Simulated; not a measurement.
## Ca₂AsI: frozen-core PAW against all-electron methods

```
Ca As I
1.0
     2.17651    1.25661    7.43000
    -2.17651    1.25661    7.43000
     0.00000   -2.51322    7.43000
Ca As I
2 1 1
Cartesian
  0.0000 0.0000 5.1557
  0.0000 0.0000 17.1343
  0.0000 0.0000 11.1450
  0.0000 0.0000 0.0000
```

Atoms are numbered in the order listed.

The cell is COD entry 1538039, as deposited and not checked against the literature; nothing was relaxed. The listed cell was then made from it by scaling, straining or moving an atom.

Spin–orbit coupling is left out, though it moves levels of the heavy atoms by tenths of an eV or more.

Levels of theory: DFT, PBEsol, PAW with the program's default frozen-core files, scalar-relativistic; DFT, PBEsol, all-electron PAW with datasets made for the crystal, scalar-relativistic; DFT, PBEsol, all-electron LAPW, scalar-relativistic.

For PAW: a Γ-centred 7×7×7 k mesh, Fermi–Dirac smearing of 0.03 eV, cutoff 420 eV, no spin polarisation; the PAW files were made with PBE, and the program remakes their frozen cores for this functional. The crystal-made all-electron datasets (AE datasets) take a cutoff of 280 eV at this cell. LAPW targets a basis error of 1 meV/atom. The runs share mesh, smearing and spin set-up. Plane-wave (PAW) pressures include the program's estimate of the Pulay term.

Stress and pressure are positive in compression.

The change that made this cell: equal xx and yy strain of -1 %.

Spin–orbit coupling is left out, which moves gradients at and beside heavy atoms by some per cent and at worst by a factor of two.

| quantity | PAW | AE datasets | LAPW |
| --- | --- | --- | --- |
| pressure (GPa) | -0.71 | -0.71 | -0.71 |
| stress xx (GPa) | -0.68 | -0.68 | -0.68 |
| stress zz (GPa) | -0.76 | -0.77 | -0.76 |
| force on Ca1, z (eV/Å) | 0.013 | 0.013 | 0.013 |
| band gap (eV) | 1.494 | 1.493 | 1.440 |
| largest principal field gradient Vzz at Ca1 (10²¹ V/m²) | 1.60 | 1.60 | – |
| largest principal field gradient Vzz at As3 (10²¹ V/m²) | 2.87 | 2.88 | – |
| largest principal field gradient Vzz at I4 (10²¹ V/m²) | 3.63 | 3.64 | – |

PAW's pressure differs from the LAPW value by about 0.01 GPa or less.

Cost: 3 timed runs behind this (inputs of 4 atoms) took 15 to 56 s of wall time each, on one thread of Arm Neoverse V1. Launch command: `dft run input.yaml --threads 1 --pin off --max-ram 4096MiB --backend cpu --events-out ev --progress --plain --runs-dir out`. The hosts were shared with other jobs. The program was a development build.
